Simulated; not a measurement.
**Troubleshooting: CrO2**

The cell (6 atoms) is CrO2 in the coordinates of a database entry, unrelaxed (space group P4_2/mnm). Forces or pressure are large there, so the entry is far from the computed equilibrium and may be faulty or of a sample under other conditions, or the chosen U doesn't suit it. Source: COD entry 9007540; the sample's temperature and pressure aren't taken into account, and it need not be the stable phase.

All numbers below come from DFT, r2SCAN+U, PAW, plane waves, scalar-relativistic.

```yaml
crystal:
  lattice:
    - [4.421, 0.0, 0.0]
    - [0.0, 4.421, 0.0]
    - [0.0, 0.0, 2.917]
  atoms:
    - { symbol: Cr, position: [0.0, 0.0, 0.0], spin: 3.0 }
    - { symbol: Cr, position: [0.5, 0.5, 0.5], spin: -3.0 }
    - { symbol: O, position: [0.301, 0.301, 0.0] }
    - { symbol: O, position: [0.199, 0.801, 0.5] }
    - { symbol: O, position: [0.699, 0.699, 0.0] }
    - { symbol: O, position: [0.801, 0.199, 0.5] }
magnetization:
  spin_polarized: true
hamiltonian:
  xc: r2scan
  pseudopotentials: { kind: paw }
  hubbard: { sites: [{ species: Cr, l: d, u_eff: 3.7 }] }
basis:
  ecutwfc: 500
kpoints:
  mp_grid: { grid: [5, 5, 7] }
scf:
  occupations: { method: fermi_dirac, width: 0.02 }
  lower_state_search: "off"
  max_iter: 12
output:
  forces: true
  stress: true
```

The starting density is a sum of atomic densities.

A static U favours moments and orbital order; the result depends on U and need not be the measured state. Only one magnetic start was run, with no search, so the state need not be the lowest.

Command:
```sh
dft run input.yaml --threads 2 --pin off --max-ram 5120MiB --backend cpu --events-out ev --progress --plain --runs-dir out
```

It took 8.3 s on 2 threads of Intel(R) Xeon(R) Platinum 8488C (Sapphire Rapids), with other jobs on the host, peak memory 0.61 GiB.

```json
{"iteration": "1", "Harris–Foulkes energy + 9034 (eV)": "0.1743", "largest residual (eV)": "6.56e+00", "M (μB)": "0.00", "absolute moment (μB)": "5.44"}
{"iteration": "2", "Harris–Foulkes energy + 9034 (eV)": "-0.4864", "largest residual (eV)": "9.75e-01", "M (μB)": "0.00", "absolute moment (μB)": "5.67"}
{"iteration": "3", "Harris–Foulkes energy + 9034 (eV)": "-1.0835", "largest residual (eV)": "3.24e-01", "M (μB)": "0.00", "absolute moment (μB)": "5.73"}
{"iteration": "4", "Harris–Foulkes energy + 9034 (eV)": "-1.7143", "largest residual (eV)": "1.07e-01", "M (μB)": "0.00", "absolute moment (μB)": "5.69"}
{"iteration": "5", "Harris–Foulkes energy + 9034 (eV)": "-1.9991", "largest residual (eV)": "1.77e-02", "M (μB)": "0.00", "absolute moment (μB)": "5.68"}
{"iteration": "6", "Harris–Foulkes energy + 9034 (eV)": "-2.0238", "largest residual (eV)": "1.06e-02", "M (μB)": "0.00", "absolute moment (μB)": "5.70"}
{"iteration": "7", "Harris–Foulkes energy + 9034 (eV)": "-2.0464", "largest residual (eV)": "3.46e-03", "M (μB)": "0.00", "absolute moment (μB)": "5.74"}
{"iteration": "8", "Harris–Foulkes energy + 9034 (eV)": "-2.0548", "largest residual (eV)": "1.01e-03", "M (μB)": "0.00", "absolute moment (μB)": "5.82"}
{"iteration": "9", "Harris–Foulkes energy + 9034 (eV)": "-2.0561", "largest residual (eV)": "7.35e-04", "M (μB)": "0.00", "absolute moment (μB)": "5.84"}
{"iteration": "10", "Harris–Foulkes energy + 9034 (eV)": "-2.0594", "largest residual (eV)": "1.08e-04", "M (μB)": "0.00", "absolute moment (μB)": "5.92"}
{"iteration": "11", "Harris–Foulkes energy + 9034 (eV)": "-2.0601", "largest residual (eV)": "2.58e-05", "M (μB)": "0.00", "absolute moment (μB)": "5.96"}
{"iteration": "12", "Harris–Foulkes energy + 9034 (eV)": "-2.0603", "largest residual (eV)": "1.71e-05", "M (μB)": "0.00", "absolute moment (μB)": "5.97"}
```

The run ends with: did not converge after 12 iterations: onsite_residual = 2.33e-5 (threshold 1.00e-7), under the density mixer `broyden`, which `scf.mixing.algorithm: auto` chose by the deck's other keys (type `scf.mixing.algorithm: broyden` to keep it) [...]

Q: What is going wrong, and which changes make it converge?

A: The run is cut off after 12 iterations, too early to settle (residual 6.6e+00 eV at the start, 1.7e-05 eV at the end). The test that isn't met at the end is that of the on-site occupations (PAW one-centre and Hubbard) (residual 2.33e-5 eV). The setting at fault is “iteration limit 12”: with the default settings (Broyden mixing, preconditioner Resta) the same cell converges in 17 iterations, antiferromagnetic, site moments Cr1 2.04, Cr2 -2.04 μB, total 0.00 μB per cell, a gap of 0.12 eV on the k-mesh. The iteration limit is simply too low. Changes that cure it: iteration limit raised to 200 (17 iterations).
